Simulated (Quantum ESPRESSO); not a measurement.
**Ca: equation of state with rev-vdW-DF2**

The system is Ca.

```
CELL_PARAMETERS angstrom
0.00000 2.79420 2.79420
2.79420 0.00000 2.79420
2.79420 2.79420 0.00000
ATOMIC_POSITIONS crystal
Ca 0.00000 0.00000 0.00000
```

```yaml
Program: Quantum ESPRESSO 7.5
Task: equation of state
Functional: rev-vdW-DF2
Potentials_or_basis: PseudoDojo 0.4.1 SR PBE standard
Cutoff: 925 eV
Density_cutoff: 3701 eV
k_mesh: 8 × 8 × 8
Occupations: fermi-dirac, width 0.05 eV
Spin: no spin polarisation
```

The equilibrium volume is 40.60 Å³/atom (rough: see the caveat) and the bulk modulus is 18.1 GPa (rough).

Energy against volume, from the lowest point:
```csv
volume (Å³/atom),energy (meV/atom)
41.014,0.00
41.886,1.95
42.759,5.72
43.632,11.14
44.504,18.03
45.377,26.26
46.250,35.70
```

All runs of the series together: 8.5 min on 1 thread of Arm Neoverse V1, with other jobs on the host.

Caveat: the potentials were made for another functional, which shifts forces and pressure; the minimum lies near or beyond the end of the volumes run.
